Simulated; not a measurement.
Relaxing RbAu

Theory: DFT LDA, scalar-relativistic, plane waves, PAW. Settings: 420 eV cutoff, 12×12×12 k-mesh, Gaussian smearing of 0.10 eV, no spin polarisation.

What was changed: relaxed at 50 GPa.

Spin–orbit coupling is left out, which can shift energies with elements as heavy as these.

Other phases may be more stable at this pressure.

Command:

```bash
dft run input.yaml --threads 1 --pin off --max-ram 2560MiB --backend cpu --events-out ev --progress --plain --runs-dir out
```

Input:

```yaml
crystal:
  lattice:
    - [3.3334230791, 0.0, 0.0]
    - [0.0, 3.3334230791, 0.0]
    - [0.0, 0.0, 3.3334230791]
  atoms:
    - { symbol: Rb, position: [0.5, 0.5, 0.5] }
    - { symbol: Au, position: [0.0, 0.0, 0.0] }
basis:
  ecutwfc: 420
kpoints:
  mp_grid: { grid: [12, 12, 12] }
hamiltonian:
  xc: lda
scf:
  occupations: { method: gaussian, width: 0.1 }
output:
  forces: true
  stress: true
  eigenvalues: true
relax:
  adjacent_minimum: "off"
  f_tol: 0.008
  max_steps: 50
  cell: { stress_tol: 0.08, p_target: 50.0 }
```

F is the free energy. Steps run on the plane waves of an earlier cell, but the last one, and at times one on the way, on a freshly chosen basis, so a repeated geometry can differ a little in energy. The relaxation lowers the enthalpy F + PV at the target pressure, so F itself can rise.

At step 2 F + PV rises: a step can overshoot before the optimiser corrects it.

Steps:

```
step F − F(1) (eV) largest force component (eV/Å) V (Å³/atom) P (GPa)
   1         0.0000                           0.000       18.520    37.18
   2         1.6986                           0.000       15.941    72.33
   3         0.5480                           0.000       17.489    48.48
   4         0.6280                           0.000       17.358    50.12
   5         0.6221                           0.000       17.368    50.00
   6         0.6224                           0.000       17.368    50.01
```

Relaxed structure:

```xyz
2
Lattice="3.2628 0.0000 0.0000 0.0000 3.2628 0.0000 0.0000 0.0000 3.2628" Properties=species:S:1:pos:R:3 pbc="T T T"
Rb    1.6314    1.6314    1.6314
Au    0.0000    0.0000    0.0000
```

The structure is cubic, space group Pm-3m (No. 221). Conventional cell: a = 3.263 Å, b = 3.263 Å, c = 3.263 Å, α = 90.00°, β = 90.00°, γ = 90.00°. Rb (site symmetry m-3m) has 8 Au at 2.83 Å as nearest neighbours. Around Au (site symmetry m-3m) lie 8 Rb at 2.83 Å.

The run converged. Time: 12 s on 1 thread of Oxide Virtual Turin-like Processor (Zen 5), on a shared host, peak memory 0.4 GiB.